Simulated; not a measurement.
Input and command of a calculation (plane waves; scalar-relativistic PAW potentials unless the input names others):

```yaml
crystal:
  lattice:
    - [3.6136963772, 0.0, 0.0]
    - [0.0, 3.5779172051, 0.0]
    - [0.0, 0.0, 3.5779172051]
  atoms:
    - { symbol: Ni, position: [0.5, 0.0, 0.5] }
    - { symbol: Ni, position: [0.0, 0.5, 0.5] }
    - { symbol: Ni, position: [0.5, 0.5, 0.0] }
    - { symbol: Ge, position: [0.0, 0.0, 0.0] }
basis:
  ecutwfc: "120 eV"
kpoints:
  mp_grid: { grid: [14, 14, 14] }
hamiltonian:
  xc: pbe
scf:
  occupations: { method: gaussian, width: 0.15 }
  max_iter: 80
output:
  forces: true
  eigenvalues: true
  stress: true
```

```bash
dft run input.yaml --threads 1 --pin off --max-ram 2560MiB --backend cpu --events-out ev --progress --plain --runs-dir out
```

Abridged log:
```
Basis set: ecut = 120 eV, 147 PW (Γ), exchange–correlation on 30×30×30 points (8 copies of the dense FFT grid, shifted against one another)
Bands: 41, of which v1, the nominal top of the filled ones, is band 34 counted from 1 (33 counted from 0)
Symmetry: 16 space group operations
k-points: 288 of 2744
SCF iter   1: F=—  HF=-21295.241082 eV  |F-HF|=—  |Δ(HF+E_count)|=         —  Δρ=1.95e0  dr2=9.69e2  ethr=1.77e-3  ⟨swp⟩=1.0  Hψ=39841  notcnv=0
SCF iter   2: F=—  HF=-20997.681139 eV  |F-HF|=—  |Δ(HF+E_count)|=    2.98e2  Δρ=1.06e0  dr2=3.02e2  ethr=1.77e-3  ⟨swp⟩=4.4  Hψ=56488  notcnv=0  defer=352
SCF iter   3: F=—  HF=-20843.144484 eV  |F-HF|=—  |Δ(HF+E_count)|=    1.55e2  Δρ=2.52e-1  dr2=2.99e1  ethr=1.77e-3  ⟨swp⟩=3.7  Hψ=31002  notcnv=0  defer=535
SCF iter   4: F=—  HF=-20835.079725 eV  |F-HF|=—  |Δ(HF+E_count)|=    8.06e0  Δρ=1.28e-1  dr2=5.23e0  ethr=1.77e-3  ⟨swp⟩=3.6  Hψ=30285  notcnv=0  defer=444
SCF iter   5: F=—  HF=-20833.327822 eV  |F-HF|=—  |Δ(HF+E_count)|=    1.75e0  Δρ=4.33e-2  dr2=5.96e-1  ethr=1.77e-3  ⟨swp⟩=2.1  Hψ=20552  notcnv=0  defer=454
SCF iter   6: F=—  HF=-20833.087859 eV  |F-HF|=—  |Δ(HF+E_count)|=   2.40e-1  Δρ=3.61e-3  dr2=5.47e-3  ethr=8.76e-4  ⟨swp⟩=2.1  Hψ=18517  notcnv=0  defer=456
SCF iter   7: F=—  HF=-20833.086117 eV  |F-HF|=—  |Δ(HF+E_count)|=   1.74e-3  Δρ=7.84e-4  dr2=2.54e-4  ethr=8.04e-6  ⟨swp⟩=1.8  Hψ=15147  notcnv=0  defer=450
SCF iter   8: F=—  HF=-20833.086042 eV  |F-HF|=—  |Δ(HF+E_count)|=   7.41e-5  Δρ=1.35e-4  dr2=6.44e-6  ethr=3.74e-7  ⟨swp⟩=2.1  Hψ=15657  notcnv=0  defer=450
SCF iter   9: F=—  HF=-20833.071046 eV  |F-HF|=—  |Δ(HF+E_count)|=   1.50e-2  Δρ=2.39e-4  dr2=3.34e-5  ethr=9.48e-9  ⟨swp⟩=3.0  Hψ=24270  notcnv=0  defer=450
SCF iter  10: F=—  HF=-20833.071044 eV  |F-HF|=—  |Δ(HF+E_count)|=   1.61e-6  Δρ=2.00e-4  dr2=2.40e-5  ethr=9.48e-9  ⟨swp⟩=1.0  Hψ=11348  notcnv=0  defer=450
SCF iter  11: F=—  HF=-20833.071041 eV  |F-HF|=—  |Δ(HF+E_count)|=   3.68e-6  Δρ=8.16e-5  dr2=3.53e-6  ethr=9.48e-9  ⟨swp⟩=2.0  Hψ=14278  notcnv=0  defer=450
SCF iter  12: F=—  HF=-20833.071040 eV  |F-HF|=—  |Δ(HF+E_count)|=   5.36e-7  Δρ=2.03e-5  dr2=2.22e-7  ethr=5.19e-9  ⟨swp⟩=2.0  Hψ=14307  notcnv=0  defer=450
SCF iter  13: F=-20833.071040 eV  HF=-20833.071040 eV  |F-HF|=2.76e-9  |Δ(HF+E_count)|=   3.64e-8  Δρ=2.89e-6  dr2=4.59e-9  ethr=1.47e-10  ⟨swp⟩=6.8  Hψ=33505  notcnv=0
the search or the solves at the SCF's close seem to have found levels that the self-consistency loop had missed (the run counts 3). By its estimate they hold under 1e-12 electrons; where the run keeps them, the occupations were computed again with them
SCF 1 converged in 13 iterations: F = -20833.071040 eV  dr2 = 4.59e-9
SCF converged after 13 iterations
Free energy (F): -20833.071040 eV
Harris-Foulkes:  -20833.071040 eV  (|F-HF|=2.76e-9)
Internal energy: -20833.045776 eV  (E = F + TS)
E sigma→0 (E₀):  -20833.058408 eV
Entropy (-TS):   -0.025265 eV (-6.316 meV/atom)
Fermi energy:    18.998181 eV
--- Forces (eV/Å), atoms counted from 1 ---
  atom   1  Ni     0.00000000     0.00000000     0.00000000
  atom   2  Ni     0.00000000     0.00000000     0.00000000
  atom   3  Ni     0.00000000     0.00000000     0.00000000
  atom   4  Ge     0.00000000     0.00000000     0.00000000
--- Stress (GPa, compression-positive) ---
      -93.933005       0.000000       0.000000
        0.000000    -181.523410       0.000000
        0.000000       0.000000    -181.523410
  P = ⅓ Tr σ = -152.3266 GPa (-1523.266 kbar)
```

**Question.** Find the fault.

**Answer.** The fault is a cutoff far too low (basis.ecutwfc: 420 → "120 eV", the first being the value of the sound run). Setting it back cures it. The log, from which this was withheld above, says: «Warning: basis.ecutwfc = 120 eV is below the records' recommended 420 eV, and the density's cutoff is lower with it unless basis.ecutrho_ratio is high enough to keep the records' density cutoff: compare with a run at a higher cutoff» The run converged all the same, with an energy at zero smearing 245.6 eV/atom above the reference's, pressure -152.33 GPa, largest force 0.000 eV/Å, no gap on the mesh, so convergence alone doesn't show that an input is right. A reference run from the same start on usual settings converged with pressure -1.82 GPa, largest force 0.000 eV/Å, no gap on the mesh.

It took 7.1 s on 1 thread of Intel(R) Xeon(R) 6975P-C (Granite Rapids), on a shared host, peak memory 0.44 GiB.